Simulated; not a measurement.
VAu4: relaxation of the atoms with PBE

Crystal: VAu4.

```
Au V
1.0
    -3.27798    3.27798    2.01503
     3.27798   -3.27798    2.01503
     3.27798    3.27798   -2.01503
Au V
4 1
Direct
  0.20474 0.60342 0.80816
  0.79526 0.39658 0.19184
  0.60342 0.79526 0.39867
  0.39658 0.20474 0.60133
  0.00000 0.00000 0.00000
```

The cell is a database's computed one.

The cell isn't the ideal one: strained by +1 %.

```yaml
Program: an electronic-structure code
Task: relaxation of the atoms
Functional: PBE
Potentials_or_basis: built-in PAW
Cutoff: "420 eV (not typed: the program's choice for these potentials)"
k_mesh: 6 × 6 × 6
Occupations: fermi-dirac, width 0.05 eV
Spin: collinear spin, ferromagnetic start
Starting_moments: "[0.0, 0.0, 0.0, 0.0, 2.0] μB"
```

| Item | Value |
| --- | --- |
| Energy gained by relaxing | 0.4 meV/atom |
| Ionic steps | 2 |
| Pressure after relaxing | -1.2 GPa |
| Band gap on the k mesh | none (metal or under the smearing width) |
| Net moment | 1.91 μB per cell |
| Absolute moment | 2.18 μB per cell |
| Site moments | Au -0.01; V +1.83 μB |

Stress tensor (GPa, compression positive):
```
-1.25  0.00  0.00
 0.00 -1.25  0.00
 0.00  0.00 -1.00
```

Step by step:
| step | energy change (eV) | largest force (eV/Å) |
| --- | --- | --- |
| 1 | 0.0000 | 0.0925 |
| 2 | -0.0018 | 0.0015 |

Final structure:
```
CELL_PARAMETERS angstrom
-3.27798 3.27798 2.01503
3.27798 -3.27798 2.01503
3.27798 3.27798 -2.01503
ATOMIC_POSITIONS crystal
Au 0.20620 0.60322 0.80942
Au 0.79380 0.39678 0.19058
Au 0.60322 0.79380 0.39701
Au 0.39678 0.20620 0.60299
V 0.00000 0.00000 0.00000
```

Levels at points of the mesh, in eV from the Fermi level:
Spin up:
```
              k point  band 43  band 44  band 45  band 46  band 47  band 48
   (0.00, 0.00, 0.00)    -0.83    -0.52     0.08     0.08     1.60     1.60
  (0.00, 0.00, -0.50)    -0.61    -0.43    -0.15     0.18     0.36     0.90
  (0.00, -0.50, 0.00)    -1.61    -0.92    -0.38    -0.25     0.11     0.32
(-0.50, -0.50, -0.50)    -1.90    -1.90     0.00     0.20     0.28     0.28
```
Spin down:
| k point | band 40 | band 41 | band 42 | band 43 | band 44 | band 45 | band 46 | band 47 | band 48 | band 49 |
| --- | --- | --- | --- | --- | --- | --- | --- | --- | --- | --- |
| (0.00, 0.00, 0.00) | -2.37 | -2.21 | -1.84 | 0.53 | 1.26 | 1.26 | 1.36 | 1.66 | 1.66 | 3.32 |
| (0.00, 0.00, -0.50) | -2.67 | -2.52 | -2.34 | 0.61 | 0.89 | 0.99 | 1.14 | 1.58 | 1.64 | 3.14 |
| (0.00, -0.50, 0.00) | -2.62 | -2.53 | -1.81 | -0.98 | -0.83 | 0.98 | 1.16 | 1.38 | 1.50 | 1.93 |
| (-0.50, -0.50, -0.50) | -2.36 | -2.36 | -2.10 | -1.89 | -1.89 | 1.47 | 1.50 | 1.54 | 1.54 | 1.88 |

Run time: 35 s on 2 threads of Intel(R) Xeon(R) Platinum 8259CL CPU @ 2.50GHz (Skylake/Cascade Lake) (shared host), peak memory 0.61 GiB.

Caveat: the thresholds are loose for stress. Spin-orbit coupling is left out, which matters for the levels of Au.
